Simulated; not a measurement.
Trial inputs on MnAu

All trials start from this input:

```yaml
crystal:
  lattice:
    - [3.188725, 0.0, 0.0]
    - [0.0, 3.188725, 0.0]
    - [0.0, 0.0, 3.309863]
  atoms:
    - { symbol: Mn, position: [0.5, 0.5, 0.5], spin: 4.0 }
    - { symbol: Au, position: [0.0, 0.0, 0.0] }
basis:
  ecutwfc: 420
kpoints:
  mp_grid: { grid: [4, 4, 4] }
hamiltonian:
  xc: pbe
scf:
  occupations: { method: gaussian, width: 0.1 }
  lower_state_search: "off"
output:
  forces: true
  stress: true
  eigenvalues: true
  populations: true
magnetization:
  spin_polarized: true
```

Command:

```bash
dft run input.yaml --threads 1 --pin off --max-ram 1331MiB --backend cpu --events-out ev --progress --plain --runs-dir out
```

The run converges in 14 SCF iterations on 18 irreducible k-points: pressure -1.04 GPa, no gap, cell moment 4.35 μB.

The inputs are trials, many of them unsound on purpose. Their numbers show the effect of the settings and aren't properties of the material. Each trial's input is given as a difference from the reference's; energies are extrapolated to zero smearing where there is one, and pressure is positive in compression. Charged cells sit in a uniform background, and their pressures hang on that convention.

Trial 1:

```diff
 crystal:
   atoms:
-    - { symbol: Mn, position: [0.5, 0.5, 0.5], spin: 4.0 }
+    - { symbol: Mn, position: [0.5, 0.5, 0.5] }
+total_charge: 1
 basis:
-  ecutwfc: 420
+  ecutwfc: 280
 scf:
-  occupations: { method: gaussian, width: 0.1 }
-  lower_state_search: "off"
+  occupations: { method: gaussian, width: 0.033 }
 output:
-  populations: true
-magnetization:
-  spin_polarized: true
```

How does this run end?

The run converges in 9 SCF iterations on 18 irreducible k-points: pressure -10.02 GPa (with the neutralising background of the charged cell), no gap. It warns that the cutoff lies under the recommended one, 420 eV for these potentials.

Trial 2:

```diff
 crystal:
   atoms:
-    - { symbol: Mn, position: [0.5, 0.5, 0.5], spin: 4.0 }
-    - { symbol: Au, position: [0.0, 0.0, 0.0] }
+    - { symbol: Mn, position: [0.5, 0.5, 0.5], spin: 4.48 }
+    - { symbol: Au, position: [0.0, 0.0, 0.0], spin: 0.16 }
 kpoints:
-  mp_grid: { grid: [4, 4, 4] }
+  mp_grid: { grid: [2, 2, 2], shift: [0.5, 0.5, 0] }
 hamiltonian:
-  xc: pbe
+  xc: rpbe
+  hubbard: { sites: [{ species: Au, l: d, u_eff: 7.0 }] }
```

What happens?

The run converges in 16 SCF iterations on 2 irreducible k-points: pressure 3.35 GPa, cell moment 4.01 μB. Under a U the state reached may not be the lowest.

Trial 3:

```diff
 crystal:
   atoms:
-    - { symbol: Mn, position: [0.5, 0.5, 0.5], spin: 4.0 }
-    - { symbol: Au, position: [0.0, 0.0, 0.0] }
+    - { symbol: Mn, position: [0.5, 0.5, 0.5], spin: 4.48 }
+    - { symbol: Au, position: [0.0, 0.0, 0.0], spin: 0.16 }
 hamiltonian:
-  xc: pbe
+  xc: rpbe
 output:
+  efg: {}
```

How does this run end?

The run converges in 15 SCF iterations on 18 irreducible k-points: pressure 2.91 GPa, no gap, cell moment 4.36 μB. It warns that field gradients leave spin–orbit coupling out.

Trial 4:

```diff
 crystal:
   atoms:
-    - { symbol: Mn, position: [0.5, 0.5, 0.5], spin: 4.0 }
-    - { symbol: Au, position: [0.0, 0.0, 0.0] }
+    - { symbol: Mn, position: [0.5, 0.5, 0.5], spin: 4.48 }
+    - { symbol: Au, position: [0.0, 0.0, 0.0], spin: 0.16 }
 basis:
-  ecutwfc: 420
+  ecutwfc: "11 Ha"
 scf:
+  n_extra_bands: 1
```

What does the program give?

The program refuses the input:

```text
Error: inconsistent input (scf.n_extra_bands): n_bands = 18 cannot host the net starting moment |Σ_I m_I| = 4.6400 μB: with N_el = 34 the majority spin channel must hold (N_el + |M|)/2 = 19.3200 electrons at no more than one per band — at least 20 bands (18 bands cap the reachable moment at 2·n_bands − N_el = 2.0000 μB) …
```

Next try, with these keys changed back:

```diff
 scf:
-  n_extra_bands: 1
```

The run converges in 15 SCF iterations on 18 irreducible k-points: energy 133 meV per atom above the reference, pressure -1.22 GPa, no gap, cell moment 4.35 μB. It warns that the cutoff lies under the recommended one, 420 eV for these potentials.

Trial 5 (origin moved):

```diff
 crystal:
   atoms:
-    - { symbol: Mn, position: [0.5, 0.5, 0.5], spin: 4.0 }
-    - { symbol: Au, position: [0.0, 0.0, 0.0] }
+    - { symbol: Mn, position: [0.779, 0.896, 0.614], spin: 4.48 }
+    - { symbol: Au, position: [0.279, 0.396, 0.114], spin: 0.16 }
-basis:
-  ecutwfc: 420
+basis: {}
 hamiltonian:
+  dispersion: d3bj
+  pseudopotentials: { kind: nc }
```

How does this run end?

The run converges in 16 SCF iterations on 18 irreducible k-points: at 1306 eV, the cutoff that these potentials take when none is typed, pressure -5.24 GPa, no gap, cell moment 4.34 μB.

Wall time of the runs with 2 atoms in the input, where recorded: RPBE+U single point, 5.1 s; PBE single point (3 runs), 2.7 to 7.1 s each; RPBE single point, 14 s; PBE+D3(BJ) single point, 27 s. They ran on one thread (processor not recorded). Each time covers all that its run computed. The program was a development build.
